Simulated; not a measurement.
**From the elastic tensor of FeNi to moduli and sound speeds**

Method: DFT PBE, scalar-relativistic, plane waves, PAW. Plane waves to 420 eV; Γ-centred k mesh 22×22×16; Gaussian smearing of 0.20 eV. Collinear spin, site moments 2.7, 0.7 μB.

Space group P4/mmm (No. 123), tetragonal, a = 2.516 Å, c = 3.578 Å. Around Fe lie 4 Fe at 2.52 Å and 8 Ni at 2.52 Å; around Ni lie 4 Ni at 2.52 Å and 8 Fe at 2.52 Å.

It was relaxed at this level from a cell as deposited in COD. In a metal, frequencies and elastic constants depend on the k mesh and the smearing, soft modes and shear constants most.

Relaxed-ion constants (GPa, on the Cartesian axes of the calculation):
C11 = 349.8, C12 = 54.2, C13 = 141.8, C22 = 349.8, C23 = 141.8, C33 = 293.3, C44 = 123.5, C55 = 123.5, C66 = 37.7 GPa; the others vanish.

Density 8.400 g/cm³; 2 atoms in 22.64 Å³.

With S = C⁻¹: B_V = (C11+C22+C33+2(C12+C13+C23))/9, G_V = (C11+C22+C33−C12−C13−C23+3(C44+C55+C66))/15, 1/B_R = S11+S22+S33+2(S12+S13+S23), 15/G_R = 4(S11+S22+S33−S12−S13−S23)+3(S44+S55+S66); Hill is their mean. Then v_l = √((B+4G/3)/ρ), v_t = √(G/ρ), v_m = [(2/v_t³+1/v_l³)/3]^(−1/3) and Θ = (ħ/k_B)·v_m·(6π²n/V)^(1/3) for n atoms in the volume V; E = 9BG/(3B+G), ν = (3B−2G)/(2(3B+G)) and A^U = 5G_V/G_R + B_V/B_R − 6.

```
Bulk modulus, Voigt / Reuss / Hill          : 185.4 / 184.9 / 185.1 GPa
Shear modulus, Voigt / Reuss / Hill         : 100.6 / 78.5 / 89.6 GPa
Young's modulus                             : 231 GPa
Poisson ratio                               : 0.292
Pugh ratio B/G                              : 2.07 (over 1.75, the rule of thumb for ductile)
Universal anisotropy index                  : 1.41
Longitudinal and transverse sound speeds    : 6021 and 3265 m/s
Debye temperature from the mean sound speed : 483 K
```

Timing: the PBE elastic-constant run behind this (2 atoms in its input) needed 22 min of wall time on one thread of Intel Xeon at 2.7 GHz, with a peak memory of 2 GiB. The command was `dft run input.yaml --threads 1 --pin off --max-ram 2560MiB --backend cpu --events-out ev --progress --plain --runs-dir out`. The host was shared, so the time is rough. The program was a development build.
